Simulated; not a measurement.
**CuO (Tenorite) under changes of volume**

One of the cells (10.163 Å³/atom); the others are scaled copies at fixed shape and fractional positions:

```
CELL_PARAMETERS angstrom
2.34465 -1.71340 0.00000
2.34465 1.71340 0.00000
-0.86055 0.00000 5.05944
ATOMIC_POSITIONS crystal
Cu 0.49680 0.00320 0.50000
Cu 0.00320 0.49680 0.00000
O 0.40560 0.57140 0.75370
O 0.57140 0.40560 0.25370
```

* Program: an electronic-structure code
* Functional: PBEsol
* Potentials or basis: built-in PAW
* Cutoff: 420 eV (not typed: the program's choice for these potentials)
* k mesh: 10 × 10 × 5
* Occupations: fermi-dirac, width 0.05 eV
* Spin: no spin polarisation

```csv
volume (Å³/atom),energy over the lowest point (meV/atom),pressure (GPa),largest force (eV/Å)
9.553,?,?,?
9.756,3.70,5.1,0.842
9.959,0.00,0.9,0.776
10.163,1.19,-2.7,0.757
10.366,6.77,-6.0,0.749
10.569,16.25,-8.9,0.748
10.772,29.19,-11.5,0.751
```

**Question.** What does the run at 9.553 Å³/atom give?

**Answer.** Energy over the lowest point 12.96 meV/atom; pressure 9.7 GPa; largest force 0.913 eV/Å.

Worked out: A Birch-Murnaghan fit of order 3 (a polynomial in V^(-2/3)) to the other rows has its minimum at 10.01 Å³/atom with B0 = V·E''(V) = 185 GPa and B' = 4.6 at fixed shape and positions, which overstates the stiffness. It gives 12.90 meV/atom at 9.553 Å³/atom, against the run's 12.96, and -dE/dV = 9.6 GPa, against 9.7.

Energies are extrapolated to zero smearing.

Caveats: the run has no spin polarisation; the PAW data sets come from PBE, with cores solved anew for the run's functional, which leaves a small shift of forces and pressure.

Time and hardware: 7 timed runs behind this (PBEsol single point; inputs of 4 atoms) needed 9 to 11 s of wall time each (median 9.3 s), on one thread of Intel Xeon at 2.3 GHz. Launch command: `dft run input.yaml --threads 1 --pin off --max-ram 3584MiB --backend cpu --events-out ev --progress --plain --runs-dir out`. The hosts were shared, and the program was a development build.
